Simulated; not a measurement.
NaMgH₄SO₆F: ²⁵Mg NMR of the central transition

Cell: a COD entry, ions relaxed with PBE at fixed cell.

Space group P2_1/m (No. 11); a = 5.7340, b = 7.2140, c = 7.2020 Å, β = 113.23°.

| site | Wyckoff | site symmetry | x | y | z |
| --- | --- | --- | --- | --- | --- |
| Na | 2e | m | 0.6273 | 0.7500 | 0.1937 |
| Mg | 2a | -1 | 0.0000 | 0.0000 | 0.0000 |
| H5 | 4f | 1 | 0.3025 | 0.5952 | 0.3763 |
| H9 | 4f | 1 | 0.4290 | 0.4283 | 0.3082 |
| S | 2e | m | 0.8484 | 0.2500 | 0.3075 |
| O15 | 4f | 1 | 0.7949 | 0.4185 | 0.1752 |
| O19 | 2e | m | 0.6572 | 0.2500 | 0.4070 |
| O21 | 2e | m | 0.1075 | 0.2500 | 0.4625 |
| O23 | 4f | 1 | 0.3296 | 0.5437 | 0.2598 |
| F | 2e | m | 0.8815 | 0.7500 | 0.0190 |

One atom of each set is listed.

Level of theory: DFT, PBE, plane waves and PAW, scalar-relativistic, 420 eV cutoff, Γ-centred 4×3×3 k-points, Fermi–Dirac smearing 0.02 eV.

²⁵Mg has I = 5/2 and Q = 199.4 mb (Pyykkö 2018); at 14.1 T its Larmor frequency is ν₀ = 36.8 MHz. Only the quadrupole interaction is simulated: positions count from each site's isotropic chemical shift, and J coupling is left out, as are shift anisotropy and dipolar coupling, which fast spinning averages.

(1) Give C_Q, η, the quadrupolar product P_Q = |C_Q|(1 + η²/3)^½, the second-order isotropic shift and the breadth of the pattern (fast magic-angle spinning) for each Mg site.

## Answers

(1) 

| site | first shell | C_Q (MHz) | η | P_Q (MHz) | δ_QIS (ppm) | breadth (kHz) |
| --- | --- | --- | --- | --- | --- | --- |
| Mg | 2 F at 1.95 Å, 4 O at 2.09–2.12 Å | -5.05 | 0.85 | 5.63 | -141 | 11.6 |

δ_QIS = −(ν_Q²/30ν₀²)[I(I+1) − 3/4](1 + η²/3) × 10⁶ ppm with ν_Q = 3|C_Q|/[2I(2I−1)]; it falls as 1/B₀² in ppm, and the breadth as 1/B₀ in kHz.

The entry's hydrogen positions were far off; the other atoms hardly move on relaxation.

Cost: the run behind this (28 atoms in its input) took 3.1 min of wall time on one thread of Arm Neoverse V1. The command was `dft run input.yaml --threads 1 --pin off --max-ram 3072MiB --backend cpu --events-out ev --progress --plain --runs-dir out`. The host was shared, so the time is rough. The program was a development build.
